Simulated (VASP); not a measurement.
# ScAl (Pm-3m) in VASP: further runs, part 3 of 7

VASP 6.6.1. The steps go on from the part before.

**26. Equation of state, PBEsol, 18.57 Å³/atom**

File INCAR:

```
SYSTEM = ScAl
PREC = Accurate
ENCUT = 700
EDIFF = 1E-6
ISMEAR = 1
SIGMA = 0.2
LREAL = .FALSE.
LASPH = .TRUE.
NELM = 100
ALGO = Normal
ISIF = 2
LWAVE = .FALSE.
LCHARG = .FALSE.
GGA = PS
ADDGRID = .FALSE.
```

File KPOINTS:

```
Automatic mesh
0
G
  4 4 4
  0 0 0
```

File POSCAR:

```
ScAl
1.0
    3.3363027133      0.0000000000      0.0000000000
    0.0000000000      3.3363027133      0.0000000000
    0.0000000000      0.0000000000      3.3363027133
Sc Al
1 1
Direct
    0.5000000000      0.5000000000      0.5000000000
    0.0000000000      0.0000000000      0.0000000000
```

Command:

```bash
$ cat potpaw_PBE.64/Sc_sv/POTCAR potpaw_PBE.64/Al/POTCAR > POTCAR
$ mpirun -np 1 vasp_std > vasp.out
```

It took 5.2 s on 1 thread of Intel Xeon Platinum 8488C (Sapphire Rapids), shared host; peak memory 0.17 GiB.

These settings aren't checked as converged: the numbers below hold their error.

What came out:

```
Free energy            : -11.6480 eV
Pressure               : 1.0 GPa
Band gap on the k mesh : none (metal or under the smearing width)
```

Caveat: the k mesh is coarse (spacing up to 0.47 Å⁻¹), so the values aren't converged; the PAW data sets were made with another functional, which shifts forces and pressure a little.

**27. Equation of state, PBEsol, 19.72 Å³/atom**

INCAR is that of step 26.

KPOINTS is that of step 26.

File POSCAR:

```
ScAl
1.0
    3.4037209321      0.0000000000      0.0000000000
    0.0000000000      3.4037209321      0.0000000000
    0.0000000000      0.0000000000      3.4037209321
Sc Al
1 1
Direct
    0.5000000000      0.5000000000      0.5000000000
    0.0000000000      0.0000000000      0.0000000000
```

Potentials or basis: VASP PAW PBE potentials, release 64 (Sc_sv, Al).

Command:

```bash
$ cat potpaw_PBE.64/Sc_sv/POTCAR potpaw_PBE.64/Al/POTCAR > POTCAR
$ mpirun -np 1 vasp_std > vasp.out
```

Wall time 5.2 s (1 thread of Intel Xeon Platinum 8488C (Sapphire Rapids), shared host); peak memory 0.16 GiB.

The run converged, but some of its settings lie outside the range that counts as converged, so its numbers aren't taken as properties of the crystal.

Results:

* Free energy: -11.6302 eV
* Pressure: -3.5 GPa
* Band gap on the k mesh: none (metal or under the smearing width)

Caveat: the k mesh is coarse (spacing up to 0.46 Å⁻¹), so the values aren't converged; the PAW data sets were made with another functional, which shifts forces and pressure a little.

**28. Equation of state, PBEsol, 18.57 Å³/atom**

Edit INCAR of step 27 so:

```diff
@@ -2,3 +2,3 @@
 PREC = Accurate
-ENCUT = 700
+ENCUT = 250
 EDIFF = 1E-6
```

File KPOINTS:

```
Automatic mesh
0
G
  7 7 7
  0 0 0
```

File POSCAR:

```
ScAl
1.0
    3.3363027133      0.0000000000      0.0000000000
    0.0000000000      3.3363027133      0.0000000000
    0.0000000000      0.0000000000      3.3363027133
Sc Al
1 1
Direct
    0.5000000000      0.5000000000      0.5000000000
    0.0000000000      0.0000000000      0.0000000000
```

Command:

```bash
$ cat potpaw_PBE.64/Sc_sv/POTCAR potpaw_PBE.64/Al/POTCAR > POTCAR
$ mpirun -np 1 vasp_std > vasp.out
```

Wall time 3.1 s (1 thread of Intel Xeon Platinum 8488C (Sapphire Rapids), shared host); peak memory 0.11 GiB.

The run converged, but some of its settings lie outside the range that counts as converged, so its numbers aren't taken as properties of the crystal.

Results:

* Free energy: -11.6060 eV
* Band gap on the k mesh: none (metal or under the smearing width)

Caveat: the cutoff is under 1.25 times the usual one of these potentials, so pressure, stress and relaxed cells hold a basis-set (Pulay) error; the PAW data sets were made with another functional, which shifts forces and pressure a little.

**29. Equation of state, PBEsol, 19.72 Å³/atom**

INCAR is that of step 28.

KPOINTS is that of step 28.

File POSCAR:

```
ScAl
1.0
    3.4037209321      0.0000000000      0.0000000000
    0.0000000000      3.4037209321      0.0000000000
    0.0000000000      0.0000000000      3.4037209321
Sc Al
1 1
Direct
    0.5000000000      0.5000000000      0.5000000000
    0.0000000000      0.0000000000      0.0000000000
```

Command:

```bash
$ cat potpaw_PBE.64/Sc_sv/POTCAR potpaw_PBE.64/Al/POTCAR > POTCAR
$ mpirun -np 1 vasp_std > vasp.out
```

Run time: 3.1 s. Hardware: 1 thread of Intel Xeon Platinum 8488C (Sapphire Rapids), shared host; peak memory 0.11 GiB.

These settings aren't checked as converged: the numbers below hold their error.

Results:

```
Free energy            : -11.5834 eV
Band gap on the k mesh : none (metal or under the smearing width)
```

Caveat: the cutoff is under 1.25 times the usual one of these potentials, so pressure, stress and relaxed cells hold a basis-set (Pulay) error; the PAW data sets were made with another functional, which shifts forces and pressure a little.

**30. Equation of state, PBEsol, 18.57 Å³/atom**

Edit INCAR of step 29 so:

```diff
@@ -2,3 +2,3 @@
 PREC = Accurate
-ENCUT = 250
+ENCUT = 300
 EDIFF = 1E-6
```

KPOINTS is that of step 29.

File POSCAR:

```
ScAl
1.0
    3.3363027133      0.0000000000      0.0000000000
    0.0000000000      3.3363027133      0.0000000000
    0.0000000000      0.0000000000      3.3363027133
Sc Al
1 1
Direct
    0.5000000000      0.5000000000      0.5000000000
    0.0000000000      0.0000000000      0.0000000000
```

Potentials or basis: VASP PAW PBE potentials, release 64 (Sc_sv, Al).

Command:

```bash
$ cat potpaw_PBE.64/Sc_sv/POTCAR potpaw_PBE.64/Al/POTCAR > POTCAR
$ mpirun -np 1 vasp_std > vasp.out
```

It took 3.3 s on 1 thread of Intel Xeon Platinum 8488C (Sapphire Rapids), shared host; peak memory 0.12 GiB.

The run converged, but some of its settings lie outside the range that counts as converged, so its numbers aren't taken as properties of the crystal.

What came out:

| Quantity | Value |
| --- | --- |
| Free energy | -11.6095 eV |
| Pressure | 0.4 GPa |
| Band gap on the k mesh | none (metal or under the smearing width) |

Caveat: the PAW data sets were made with another functional, which shifts forces and pressure a little.

**31. Equation of state, PBEsol, 19.72 Å³/atom**

INCAR is that of step 30.

KPOINTS is that of step 30.

File POSCAR:

```
ScAl
1.0
    3.4037209321      0.0000000000      0.0000000000
    0.0000000000      3.4037209321      0.0000000000
    0.0000000000      0.0000000000      3.4037209321
Sc Al
1 1
Direct
    0.5000000000      0.5000000000      0.5000000000
    0.0000000000      0.0000000000      0.0000000000
```

Command:

```bash
$ cat potpaw_PBE.64/Sc_sv/POTCAR potpaw_PBE.64/Al/POTCAR > POTCAR
$ mpirun -np 1 vasp_std > vasp.out
```

It took 3.3 s on 1 thread of Intel Xeon Platinum 8488C (Sapphire Rapids), shared host; peak memory 0.12 GiB.

These settings aren't checked as converged: the numbers below hold their error.

Results:

| Item | Value |
| --- | --- |
| Free energy | -11.5869 eV |
| Pressure | -4.1 GPa |
| Band gap on the k mesh | none (metal or under the smearing width) |

Caveat: the PAW data sets were made with another functional, which shifts forces and pressure a little.

**32. Equation of state, PBEsol, 18.57 Å³/atom**

Edit INCAR of step 31 so:

```diff
@@ -2,3 +2,3 @@
 PREC = Accurate
-ENCUT = 300
+ENCUT = 250
 EDIFF = 1E-6
```

File KPOINTS:

```
Automatic mesh
0
G
  8 8 8
  0 0 0
```

File POSCAR:

```
ScAl
1.0
    3.3363027133      0.0000000000      0.0000000000
    0.0000000000      3.3363027133      0.0000000000
    0.0000000000      0.0000000000      3.3363027133
Sc Al
1 1
Direct
    0.5000000000      0.5000000000      0.5000000000
    0.0000000000      0.0000000000      0.0000000000
```

Command:

```bash
$ cat potpaw_PBE.64/Sc_sv/POTCAR potpaw_PBE.64/Al/POTCAR > POTCAR
$ mpirun -np 1 vasp_std > vasp.out
```

Run time: 4.5 s. Hardware: 1 thread of Intel Xeon Platinum 8488C (Sapphire Rapids), shared host; peak memory 0.12 GiB.

The run converged, but some of its settings lie outside the range that counts as converged, so its numbers aren't taken as properties of the crystal.

Results:

```
Free energy            : -11.6116 eV
Band gap on the k mesh : none (metal or under the smearing width)
```

Caveat: the cutoff is under 1.25 times the usual one of these potentials, so pressure, stress and relaxed cells hold a basis-set (Pulay) error; the PAW data sets were made with another functional, which shifts forces and pressure a little.

**33. Equation of state, PBEsol, 19.72 Å³/atom**

INCAR is that of step 32.

KPOINTS is that of step 32.

File POSCAR:

```
ScAl
1.0
    3.4037209321      0.0000000000      0.0000000000
    0.0000000000      3.4037209321      0.0000000000
    0.0000000000      0.0000000000      3.4037209321
Sc Al
1 1
Direct
    0.5000000000      0.5000000000      0.5000000000
    0.0000000000      0.0000000000      0.0000000000
```

Potentials or basis: VASP PAW PBE potentials, release 64 (Sc_sv, Al).

Command:

```bash
$ cat potpaw_PBE.64/Sc_sv/POTCAR potpaw_PBE.64/Al/POTCAR > POTCAR
$ mpirun -np 1 vasp_std > vasp.out
```

It took 4.1 s on 1 thread of Intel Xeon Platinum 8488C (Sapphire Rapids), shared host; peak memory 0.11 GiB.

These settings aren't checked as converged: the numbers below hold their error.

What came out:

```
Free energy            : -11.5898 eV
Band gap on the k mesh : none (metal or under the smearing width)
```

Caveat: the cutoff is under 1.25 times the usual one of these potentials, so pressure, stress and relaxed cells hold a basis-set (Pulay) error; the PAW data sets were made with another functional, which shifts forces and pressure a little.

**34. Equation of state, PBEsol, 18.57 Å³/atom**

Edit INCAR of step 33 so:

```diff
@@ -2,3 +2,3 @@
 PREC = Accurate
-ENCUT = 250
+ENCUT = 300
 EDIFF = 1E-6
```

KPOINTS is that of step 33.

File POSCAR:

```
ScAl
1.0
    3.3363027133      0.0000000000      0.0000000000
    0.0000000000      3.3363027133      0.0000000000
    0.0000000000      0.0000000000      3.3363027133
Sc Al
1 1
Direct
    0.5000000000      0.5000000000      0.5000000000
    0.0000000000      0.0000000000      0.0000000000
```

Command:

```bash
$ cat potpaw_PBE.64/Sc_sv/POTCAR potpaw_PBE.64/Al/POTCAR > POTCAR
$ mpirun -np 1 vasp_std > vasp.out
```

It took 4.7 s on 1 thread of Intel Xeon Platinum 8488C (Sapphire Rapids), shared host; peak memory 0.12 GiB.

The run converged, but some of its settings lie outside the range that counts as converged, so its numbers aren't taken as properties of the crystal.

What came out:

```yaml
Free_energy: -11.6151 eV
Pressure: 0.4 GPa
Band_gap_on_the_k_mesh: none (metal or under the smearing width)
```

Caveat: the PAW data sets were made with another functional, which shifts forces and pressure a little.

**35. Equation of state, PBEsol, 19.72 Å³/atom**

INCAR is that of step 34.

KPOINTS is that of step 34.

File POSCAR:

```
ScAl
1.0
    3.4037209321      0.0000000000      0.0000000000
    0.0000000000      3.4037209321      0.0000000000
    0.0000000000      0.0000000000      3.4037209321
Sc Al
1 1
Direct
    0.5000000000      0.5000000000      0.5000000000
    0.0000000000      0.0000000000      0.0000000000
```

Command:

```bash
$ cat potpaw_PBE.64/Sc_sv/POTCAR potpaw_PBE.64/Al/POTCAR > POTCAR
$ mpirun -np 1 vasp_std > vasp.out
```

Wall time 4.3 s (1 thread of Intel Xeon Platinum 8488C (Sapphire Rapids), shared host); peak memory 0.12 GiB.

The run converged, but some of its settings lie outside the range that counts as converged, so its numbers aren't taken as properties of the crystal.

What came out:

* Free energy: -11.5932 eV
* Pressure: -4.0 GPa
* Band gap on the k mesh: none (metal or under the smearing width)

Caveat: the PAW data sets were made with another functional, which shifts forces and pressure a little.

**36. Equation of state, PBEsol, 18.57 Å³/atom**

Edit INCAR of step 35 so:

```diff
@@ -2,3 +2,3 @@
 PREC = Accurate
-ENCUT = 300
+ENCUT = 400
 EDIFF = 1E-6
```

File KPOINTS:

```
Automatic mesh
0
G
  7 7 7
  0 0 0
```

File POSCAR:

```
ScAl
1.0
    3.3363027133      0.0000000000      0.0000000000
    0.0000000000      3.3363027133      0.0000000000
    0.0000000000      0.0000000000      3.3363027133
Sc Al
1 1
Direct
    0.5000000000      0.5000000000      0.5000000000
    0.0000000000      0.0000000000      0.0000000000
```

Potentials or basis: VASP PAW PBE potentials, release 64 (Sc_sv, Al).

Command:

```bash
$ cat potpaw_PBE.64/Sc_sv/POTCAR potpaw_PBE.64/Al/POTCAR > POTCAR
$ mpirun -np 1 vasp_std > vasp.out
```

Run time: 3.4 s. Hardware: 1 thread of Intel Xeon Platinum 8488C (Sapphire Rapids), shared host; peak memory 0.13 GiB.

The run converged, but some of its settings lie outside the range that counts as converged, so its numbers aren't taken as properties of the crystal.

What came out:

| Property | Result |
| --- | --- |
| Free energy | -11.6135 eV |
| Pressure | 0.7 GPa |
| Band gap on the k mesh | none (metal or under the smearing width) |

Caveat: the PAW data sets were made with another functional, which shifts forces and pressure a little.

**37. Equation of state, PBEsol, 19.72 Å³/atom**

INCAR is that of step 36.

KPOINTS is that of step 36.

File POSCAR:

```
ScAl
1.0
    3.4037209321      0.0000000000      0.0000000000
    0.0000000000      3.4037209321      0.0000000000
    0.0000000000      0.0000000000      3.4037209321
Sc Al
1 1
Direct
    0.5000000000      0.5000000000      0.5000000000
    0.0000000000      0.0000000000      0.0000000000
```

Command:

```bash
$ cat potpaw_PBE.64/Sc_sv/POTCAR potpaw_PBE.64/Al/POTCAR > POTCAR
$ mpirun -np 1 vasp_std > vasp.out
```

It took 3.6 s on 1 thread of Intel Xeon Platinum 8488C (Sapphire Rapids), shared host; peak memory 0.13 GiB.

The run converged, but some of its settings lie outside the range that counts as converged, so its numbers aren't taken as properties of the crystal.

Results:

- Free energy: -11.5903 eV
- Pressure: -3.8 GPa
- Band gap on the k mesh: none (metal or under the smearing width)

Caveat: the PAW data sets were made with another functional, which shifts forces and pressure a little.

**38. Equation of state, PBEsol, 18.57 Å³/atom**

Edit INCAR of step 37 so:

```diff
@@ -2,3 +2,3 @@
 PREC = Accurate
-ENCUT = 400
+ENCUT = 450
 EDIFF = 1E-6
```

KPOINTS is that of step 37.

File POSCAR:

```
ScAl
1.0
    3.3363027133      0.0000000000      0.0000000000
    0.0000000000      3.3363027133      0.0000000000
    0.0000000000      0.0000000000      3.3363027133
Sc Al
1 1
Direct
    0.5000000000      0.5000000000      0.5000000000
    0.0000000000      0.0000000000      0.0000000000
```

Command:

```bash
$ cat potpaw_PBE.64/Sc_sv/POTCAR potpaw_PBE.64/Al/POTCAR > POTCAR
$ mpirun -np 1 vasp_std > vasp.out
```

Run time: 4 s. Hardware: 1 thread of Intel Xeon Platinum 8488C (Sapphire Rapids), shared host; peak memory 0.14 GiB.

The run converged, but some of its settings lie outside the range that counts as converged, so its numbers aren't taken as properties of the crystal.

What came out:

| Quantity | Value |
| --- | --- |
| Free energy | -11.6136 eV |
| Pressure | 0.8 GPa |
| Band gap on the k mesh | none (metal or under the smearing width) |

Caveat: the PAW data sets were made with another functional, which shifts forces and pressure a little.

**39. Equation of state, PBEsol, 19.72 Å³/atom**

INCAR is that of step 38.

KPOINTS is that of step 38.

File POSCAR:

```
ScAl
1.0
    3.4037209321      0.0000000000      0.0000000000
    0.0000000000      3.4037209321      0.0000000000
    0.0000000000      0.0000000000      3.4037209321
Sc Al
1 1
Direct
    0.5000000000      0.5000000000      0.5000000000
    0.0000000000      0.0000000000      0.0000000000
```

Potentials or basis: VASP PAW PBE potentials, release 64 (Sc_sv, Al).

Command:

```bash
$ cat potpaw_PBE.64/Sc_sv/POTCAR potpaw_PBE.64/Al/POTCAR > POTCAR
$ mpirun -np 1 vasp_std > vasp.out
```

Run time: 4.3 s. Hardware: 1 thread of Intel Xeon Platinum 8488C (Sapphire Rapids), shared host; peak memory 0.13 GiB.

The run converged, but some of its settings lie outside the range that counts as converged, so its numbers aren't taken as properties of the crystal.

What came out:

```yaml
Free_energy: -11.5903 eV
Pressure: -3.8 GPa
Band_gap_on_the_k_mesh: none (metal or under the smearing width)
```

Caveat: the PAW data sets were made with another functional, which shifts forces and pressure a little.

**40. Equation of state, PBEsol, 18.57 Å³/atom**

Edit INCAR of step 39 so:

```diff
@@ -5,3 +5,3 @@
 ISMEAR = 1
-SIGMA = 0.2
+SIGMA = 0.4
 LREAL = .FALSE.
```

KPOINTS is that of step 39.

File POSCAR:

```
ScAl
1.0
    3.3363027133      0.0000000000      0.0000000000
    0.0000000000      3.3363027133      0.0000000000
    0.0000000000      0.0000000000      3.3363027133
Sc Al
1 1
Direct
    0.5000000000      0.5000000000      0.5000000000
    0.0000000000      0.0000000000      0.0000000000
```

Command:

```bash
$ cat potpaw_PBE.64/Sc_sv/POTCAR potpaw_PBE.64/Al/POTCAR > POTCAR
$ mpirun -np 1 vasp_std > vasp.out
```

Wall time 4.1 s (1 thread of Intel Xeon Platinum 8488C (Sapphire Rapids), shared host); peak memory 0.13 GiB.

The run converged, but some of its settings lie outside the range that counts as converged, so its numbers aren't taken as properties of the crystal.

Results:

```yaml
Free_energy: -11.6131 eV
Pressure: 0.7 GPa
Band_gap_on_the_k_mesh: none (metal or under the smearing width)
```

Caveat: the PAW data sets were made with another functional, which shifts forces and pressure a little.

**41. Equation of state, PBEsol, 19.72 Å³/atom**

INCAR is that of step 40.

KPOINTS is that of step 40.

File POSCAR:

```
ScAl
1.0
    3.4037209321      0.0000000000      0.0000000000
    0.0000000000      3.4037209321      0.0000000000
    0.0000000000      0.0000000000      3.4037209321
Sc Al
1 1
Direct
    0.5000000000      0.5000000000      0.5000000000
    0.0000000000      0.0000000000      0.0000000000
```

Command:

```bash
$ cat potpaw_PBE.64/Sc_sv/POTCAR potpaw_PBE.64/Al/POTCAR > POTCAR
$ mpirun -np 1 vasp_std > vasp.out
```

Run time: 5.1 s. Hardware: 1 thread of Intel Xeon Platinum 8488C (Sapphire Rapids), shared host; peak memory 0.13 GiB.

The run converged, but some of its settings lie outside the range that counts as converged, so its numbers aren't taken as properties of the crystal.

Results:

```yaml
Free_energy: -11.5895 eV
Pressure: -3.8 GPa
Band_gap_on_the_k_mesh: none (metal or under the smearing width)
```

Caveat: the PAW data sets were made with another functional, which shifts forces and pressure a little.

**42. Equation of state, PBEsol, 18.57 Å³/atom**

Edit INCAR of step 41 so:

```diff
@@ -5,3 +5,3 @@
 ISMEAR = 1
-SIGMA = 0.4
+SIGMA = 0.1
 LREAL = .FALSE.
```

KPOINTS is that of step 41.

File POSCAR:

```
ScAl
1.0
    3.3363027133      0.0000000000      0.0000000000
    0.0000000000      3.3363027133      0.0000000000
    0.0000000000      0.0000000000      3.3363027133
Sc Al
1 1
Direct
    0.5000000000      0.5000000000      0.5000000000
    0.0000000000      0.0000000000      0.0000000000
```

Potentials or basis: VASP PAW PBE potentials, release 64 (Sc_sv, Al).

Command:

```bash
$ cat potpaw_PBE.64/Sc_sv/POTCAR potpaw_PBE.64/Al/POTCAR > POTCAR
$ mpirun -np 1 vasp_std > vasp.out
```

Wall time 3.4 s (1 thread of Intel Xeon Platinum 8488C (Sapphire Rapids), shared host); peak memory 0.13 GiB.

The run converged, but some of its settings lie outside the range that counts as converged, so its numbers aren't taken as properties of the crystal.

What came out:

```
Free energy            : -11.6124 eV
Pressure               : 0.8 GPa
Band gap on the k mesh : none (metal or under the smearing width)
```

Caveat: the PAW data sets were made with another functional, which shifts forces and pressure a little.

**43. Equation of state, PBEsol, 19.72 Å³/atom**

INCAR is that of step 42.

KPOINTS is that of step 42.

File POSCAR:

```
ScAl
1.0
    3.4037209321      0.0000000000      0.0000000000
    0.0000000000      3.4037209321      0.0000000000
    0.0000000000      0.0000000000      3.4037209321
Sc Al
1 1
Direct
    0.5000000000      0.5000000000      0.5000000000
    0.0000000000      0.0000000000      0.0000000000
```

Command:

```bash
$ cat potpaw_PBE.64/Sc_sv/POTCAR potpaw_PBE.64/Al/POTCAR > POTCAR
$ mpirun -np 1 vasp_std > vasp.out
```

Wall time 3.6 s (1 thread of Intel Xeon Platinum 8488C (Sapphire Rapids), shared host); peak memory 0.13 GiB.

The run converged, but some of its settings lie outside the range that counts as converged, so its numbers aren't taken as properties of the crystal.

Results:

```
Free energy            : -11.5894 eV
Pressure               : -3.8 GPa
Band gap on the k mesh : none (metal or under the smearing width)
```

Caveat: the PAW data sets were made with another functional, which shifts forces and pressure a little.

**44. Equation of state, PBEsol, 18.57 Å³/atom**

Edit INCAR of step 43 so:

```diff
@@ -5,3 +5,3 @@
 ISMEAR = 1
-SIGMA = 0.1
+SIGMA = 0.05
 LREAL = .FALSE.
```

KPOINTS is that of step 43.

File POSCAR:

```
ScAl
1.0
    3.3363027133      0.0000000000      0.0000000000
    0.0000000000      3.3363027133      0.0000000000
    0.0000000000      0.0000000000      3.3363027133
Sc Al
1 1
Direct
    0.5000000000      0.5000000000      0.5000000000
    0.0000000000      0.0000000000      0.0000000000
```

Command:

```bash
$ cat potpaw_PBE.64/Sc_sv/POTCAR potpaw_PBE.64/Al/POTCAR > POTCAR
$ mpirun -np 1 vasp_std > vasp.out
```

Wall time 3.6 s (1 thread of Intel Xeon Platinum 8488C (Sapphire Rapids), shared host); peak memory 0.13 GiB.

The run converged, but some of its settings lie outside the range that counts as converged, so its numbers aren't taken as properties of the crystal.

Results:

| Property | Result |
| --- | --- |
| Free energy | -11.6120 eV |
| Pressure | 0.8 GPa |
| Band gap on the k mesh | none (metal or under the smearing width) |

Caveat: the PAW data sets were made with another functional, which shifts forces and pressure a little.

(Continued in part 4 of 7.)
